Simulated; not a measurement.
# CaCoO3: varying the input, part 2 of 2

Aim: change settings of a sound input for CaCoO3 at random, sound and unsound, see how each run ends, and step back from each failure until it runs.

DFT PBE, scalar-relativistic, plane waves, PAW for the reference; the trials change it, as their inputs show. Earlier steps stand in the parts before.

These settings were drawn at random to show what each does; none of the numbers is a converged property of the crystal.

The input of step 2, to which the differences refer:

```yaml
crystal:
  lattice:
    - [3.76349, 0.0, 0.0]
    - [0.0, 3.76349, 0.0]
    - [0.0, 0.0, 3.76349]
  atoms:
    - { symbol: Ca, position: [0.5, 0.5, 0.5] }
    - { symbol: Co, position: [0.0, 0.0, 0.0], spin: 3.0 }
    - { symbol: O, position: [0.5, 0.0, 0.0] }
    - { symbol: O, position: [0.0, 0.5, 0.0] }
    - { symbol: O, position: [0.0, 0.0, 0.5] }
basis:
  ecutwfc: 420
kpoints:
  mp_grid: { grid: [4, 4, 4] }
hamiltonian:
  xc: pbe
scf:
  occupations: { method: gaussian, width: 0.1 }
  lower_state_search: "off"
output:
  forces: true
  stress: true
  eigenvalues: true
  populations: true
magnetization:
  spin_polarized: true
```

## (6) Trial 3, with the Hubbard term set back

File input.yaml:

```yaml
crystal:
  lattice:
    - [3.76349, 0.0, 0.0]
    - [0.0, 3.76349, 0.0]
    - [0.0, 0.0, 3.76349]
  atoms:
    - { symbol: Ca, position: [0.5, 0.5, 0.5] }
    - { symbol: Co, position: [0.0, 0.0, 0.0], spin: 1.75 }
    - { symbol: O, position: [0.5, 0.0, 0.0], spin: 0.15 }
    - { symbol: O, position: [0.0, 0.5, 0.0], spin: 0.15 }
    - { symbol: O, position: [0.0, 0.0, 0.5], spin: 0.15 }
total_charge: -40
basis:
  ecutwfc: 420
kpoints:
  mp_grid: { kspacing: 1.1 }
hamiltonian:
  xc: rpbe
scf:
  occupations: { method: tetrahedron_uncorrected }
  lower_state_search: "off"
  n_extra_bands: 8
  max_iter: 51
output:
  forces: true
  stress: true
  eigenvalues: true
  populations: true
magnetization:
  spin_polarized: true
```

The run is started by

```console
$ dft run input.yaml --threads 1 --pin off --max-ram 1331MiB --backend cpu --events-out ev --progress --plain --runs-dir out
```

Standard output (excerpt; [...] marks lines left out):

```text
Warning: the band count 51 (scf.n_extra_bands) hosts the net moment |M| = 2.2000 μB (N_el = 85) but caps the reachable moment at 2·n_bands − N_el = 17.0000 μB, below the 53 bands that the automatic rule leaves for it — a moment growing past the seed, or the majority channel's smearing [...]
Warning: RAYON_NUM_THREADS=1 ignored (pool sized by the plan → 1); use --threads N
scf.n_extra_bands = 8 over 43 filled bands (N_el = 85.0): the run solves 51 bands
[...]
Pseudopotentials: kind: paw
Pseudopotential: Ca, paw, valence charge 10, recommended cutoff 420 eV (normal), Ca.paw
Pseudopotential: Co, paw, valence charge 17, recommended cutoff 420 eV (normal), Co.paw
Pseudopotential: O, paw, valence charge 6, recommended cutoff 420 eV (normal), O.paw
Functional definition: RPBE
[...]
Crystal: 5 atoms, lattice volume = 53.306 Å³
Basis set: ecut = 420 eV, 1021 PW (Γ), exchange–correlation on 54×54×54 points (8 copies of the dense FFT grid, shifted against one another)
Bands: 51, of which v1, the nominal top of the filled ones, is band 43 counted from 1 (42 counted from 0)
Symmetry: 48 space group operations
[...]
WARN: the starting moments were not kept: the SCF closed with an absolute magnetisation of 1.5e-5 μB, where they sum to 2.2 μB in size (4 sites). That is at most 0.1 of that sum. Measured as dr2_m measures the in/out step, that magnetisation stands 2.0e-11 eV from none, at or under the [...]
Spin contamination: 0.0000 ħ² per cell (⟨S²⟩ above its minimum at these occupations)
Per-site moments (μB) at R_I (Å): [(3.6966872050755814e-6, 1.097740586220201), (8.507423390530331e-7, 0.7762198125), (7.359892091119235e-7, 0.7762198125), (7.359892094829637e-7, 0.7762198125), (7.359892092191495e-7, 0.7762198125)]
Free energy (F): -7808.873851 eV
[...]
E sigma→0 (E₀):  -7808.873851 eV
Entropy (-TS):   -0.099923 eV (-19.985 meV/atom)
Fermi energy:    28.951583 eV
[...]
--- Forces (eV/Å), atoms counted from 1 ---
  atom   1  Ca     0.00000000    -0.00000000     0.00000000
  atom   2  Co    -0.00000000    -0.00000000    -0.00000000
  atom   3  O      0.00000000    -0.00000000    -0.00000000
  atom   4  O     -0.00000000     0.00000000     0.00000000
  atom   5  O     -0.00000000     0.00000000     0.00000000
[...]
--- Stress (GPa, compression-positive) ---
      437.946837       0.000000       0.000000
       -0.000000     437.946837       0.000000
        0.000000       0.000000     437.946837
  P = ⅓ Tr σ = 437.9468 GPa (4379.468 kbar)
--- Band table (eV; the first three rows and the last of 8) ---
[...]
--- Löwdin populations: 5 sites ---
  site symbol       q [e]    m [muB]
     0     Ca      9.8972     0.0000
     1     Co     19.5656     0.0000
     2      O      7.8813     0.0000
     3      O      7.8813     0.0000
     4      O      7.8813     0.0000
  spilling = 0.375214 (of n_electrons = 85.000000)
```

Run time: 13 s. Hardware: 1 thread of an x86-64 CPU, shared host; peak memory 0.33 GiB.

The run converges in 20 SCF iterations on 4 irreducible k-points: pressure 438 GPa (with the neutralising background of the charged cell), no gap on the mesh, cell moment 0.00 μB. It warns that the starting moments were lost.

## (7) Trial 4

File input.yaml:

```yaml
crystal:
  lattice:
    - [3.76349, 0.0, 0.0]
    - [0.0, 3.76349, 0.0]
    - [0.0, 0.0, 3.76349]
  atoms:
    - { symbol: Ca, position: [0.5, 0.5, 0.5] }
    - { symbol: Co, position: [0.0, 0.0, 0.0], spin: 1.75 }
    - { symbol: O, position: [0.5, 0.0, 0.0], spin: 0.15 }
    - { symbol: O, position: [0.0, 0.5, 0.0], spin: 0.15 }
    - { symbol: O, position: [0.0, 0.0, 0.5], spin: 0.15 }
basis:
  ecutwfc: 280
  xc_grid: 3
kpoints:
  mp_grid: { kspacing: 0.97 }
hamiltonian:
  xc: pbesol
scf:
  occupations: { method: tetrahedron, width: 0.05 }
  lower_state_search: "off"
  max_iter: 62
output:
  forces: true
  stress: true
  eigenvalues: true
  populations: true
magnetization:
  spin_polarized: true
dielectric:
  field_mesh: kpoints
```

The run is started by

```console
$ dft run input.yaml --threads 1 --pin off --max-ram 1331MiB --backend cpu --events-out ev --progress --plain --runs-dir out
```

Standard output:

```text
Error: dielectric: with output.stress: true / relax.cell: / md.ensemble: npt_langevin / elastic: — a dielectric run assembles no stress — the request is not carried onto its reference SCF, so the run would end without the tensor the deck asked for; drop the stress request and compute the stress in a separate scf run of the same crystal
```

It took 0.08 s on 1 thread, shared host; peak memory 0.05 GiB.

The program refuses the input.

## (8) Trial 4, with the task set back

input.yaml, as its differences from that of step 7:

```diff
@@ -29,3 +29 @@
   spin_polarized: true
-dielectric:
-  field_mesh: kpoints
```

The run is started by

```console
$ dft run input.yaml --threads 1 --pin off --max-ram 1331MiB --backend cpu --events-out ev --progress --plain --runs-dir out
```

Standard output (excerpt; [...] marks lines left out):

```text
Warning: output.forces, output.stress, relax.cell or npt_langevin: where a Kohn–Sham band that disperses or a degenerate level is filled in part under the method tetrahedron, the forces or the stress that this run publishes need not agree with its energy (scf.occupations.method in the [...]
Warning: scf.occupations.width is set but nothing reads it: it is the width of a smearing, and this deck's scf.occupations.method fills the bands without one; leave width out of the next deck (a restart compares it), or set method to a smearing (fermi_dirac, gaussian, methfessel_paxton, cold)
Warning: basis.ecutwfc = 280 eV is below the records' recommended 420 eV, and the density's cutoff is lower with it unless basis.ecutrho_ratio is high enough to keep the records' density cutoff: compare with a run at a higher cutoff
Warning: RAYON_NUM_THREADS=1 ignored (pool sized by the plan → 1); use --threads N
band count auto-derived: 34 (N_el = 45.0; filled up to band 23; 29 by the electrons, moments and atoms)
[...]
Pseudopotentials: kind: paw
Pseudopotential: Ca, paw, valence charge 10, recommended cutoff 420 eV (normal), Ca.paw
Pseudopotential: Co, paw, valence charge 17, recommended cutoff 420 eV (normal), Co.paw
[...]
SCF converged after 17 iterations
Magnetization: 2.4130 μB (23.7065 up, 21.2935 down)
Absolute magnetization: 2.5923 μB (∫|ρ↑−ρ↓|, with the PAW one-centre terms)
Spin contamination: 0.1584 ħ² per cell (⟨S²⟩ above its minimum at these occupations)
Per-site moments (μB) at R_I (Å): [(0.007975712196696716, 1.097740586220201), (1.875066190991318, 0.7762198125), (0.11498864800133764, 0.7762198125), (0.11498864800133733, 0.7762198125), (0.11498864800133768, 0.7762198125)]
Free energy (F): -8566.731574 eV
[...]
E sigma→0 (E₀):  -8566.731574 eV
Entropy (-TS):   -0.112716 eV (-22.543 meV/atom)
Fermi energy:    9.805538 eV
[...]
--- Forces (eV/Å), atoms counted from 1 ---
  atom   1  Ca    -0.00000000    -0.00000000    -0.00000000
  atom   2  Co     0.00000000     0.00000000     0.00000000
  atom   3  O      0.00000000    -0.00000000     0.00000000
  atom   4  O      0.00000000     0.00000000    -0.00000000
  atom   5  O     -0.00000000     0.00000000     0.00000000
[...]
--- Stress (GPa, compression-positive) ---
       -9.360484       0.000000       0.000000
        0.000000      -9.360484       0.000000
        0.000000       0.000000      -9.360484
  P = ⅓ Tr σ = -9.3605 GPa (-93.605 kbar)
--- Band table (eV; the first three rows and the last of 8) ---
[...]
--- Löwdin populations: 5 sites ---
  site symbol       q [e]    m [muB]
     0     Ca      8.2886     0.0061
     1     Co     15.7138     1.8410
     2      O      6.8841     0.1822
     3      O      6.8841     0.1822
     4      O      6.8841     0.1822
  spilling = 0.007673 (of n_electrons = 45.000000)
```

Wall time 3.8 s (1 thread of an x86-64 CPU, shared host); peak memory 0.31 GiB.

The run converges in 17 SCF iterations on 4 irreducible k-points: pressure -9.36 GPa, no gap on the mesh, cell moment 2.41 μB. It warns that the cutoff lies under the recommended one; that the state wasn't tested for a lower one; that forces and stress under tetrahedra may miss the energy's slope.

## (9) Results

What follows sums up all 2 parts.

```
trial                                                                                                    keys drawn  first outcome          set back  last run, energy against the reference (per atom)  its CPU time
    1                                                                the occupations, the solver, the spin settings      converged              none                                           88.3 meV           4 s
    2                                                                          the charge, the k-points, the mixing      converged              none                                                n/a           5 s
    3                   the Hubbard term, the band count, the charge, the k-points, the occupations, the functional        refused  the Hubbard term                                                n/a          13 s
    4  the wavefunction cutoff, the k-points, the occupations, the task, the functional, the grid and accuracy keys        refused          the task                                                n/a         3.5 s
```

Of the 4 drawn inputs in this table 2 converged at once. Energies (at zero smearing) are compared only where functional, U, dispersion, potentials, charge, fields and number of atoms are the reference's. The inputs are trials, many of them unsound on purpose. Their numbers show the effect of the settings and aren't properties of the material.
